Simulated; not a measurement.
Write the native input for the program that does the following.

| Quantity | Value |
| --- | --- |
| Task | single point |
| Functional | PBE |
| Potentials or basis | built-in PAW |
| Cutoff | 420 eV (not typed: the program's choice for these potentials) |
| k mesh | 10 × 10 × 10 |
| Occupations | fermi-dirac, width 0.05 eV |
| Spin | no spin polarisation |

Crystal: TbC2.

```
CELL_PARAMETERS angstrom
-1.83900 1.83900 3.10300
1.83900 -1.83900 3.10300
1.83900 1.83900 -3.10300
ATOMIC_POSITIONS crystal
Tb 0.00000 0.00000 0.00000
C 0.60400 0.60400 0.00000
C 0.39600 0.39600 0.00000
```

The input as run:

input.yaml

```yaml
crystal:
  lattice:
    - [-1.839, 1.839, 3.103]
    - [1.839, -1.839, 3.103]
    - [1.839, 1.839, -3.103]
  atoms:
    - { symbol: Tb, position: [0.0, 0.0, 0.0] }
    - { symbol: C, position: [0.604, 0.604, 0.0] }
    - { symbol: C, position: [0.396, 0.396, 0.0] }
hamiltonian:
  xc: pbe
  pseudopotentials: { kind: paw }
kpoints:
  mp_grid: { grid: [10, 10, 10] }
scf:
  occupations: { method: fermi_dirac, width: 0.05 }
output:
  forces: true
  stress: true
  eigenvalues: true
  write_density: true
  write_potential: true
  elf: true
  volumetric_format: npy
```

Potentials or basis: built-in PAW.

Launch:

```sh
$ dft run input.yaml --threads 2 --pin off --max-ram 5632MiB --backend cpu --events-out ev --progress --plain --runs-dir out
```

It gave:

The pressure is 0.6 GPa. The largest force is 0.123 eV/Å and the band gap on the k mesh is none (metal or under the smearing width).

Caveat: without U or exact exchange the f levels are misplaced, which can close gaps and shift moments and volumes.

It took 4 s on 2 threads of Arm Neoverse V2, on a shared host, peak memory 0.38 GiB.
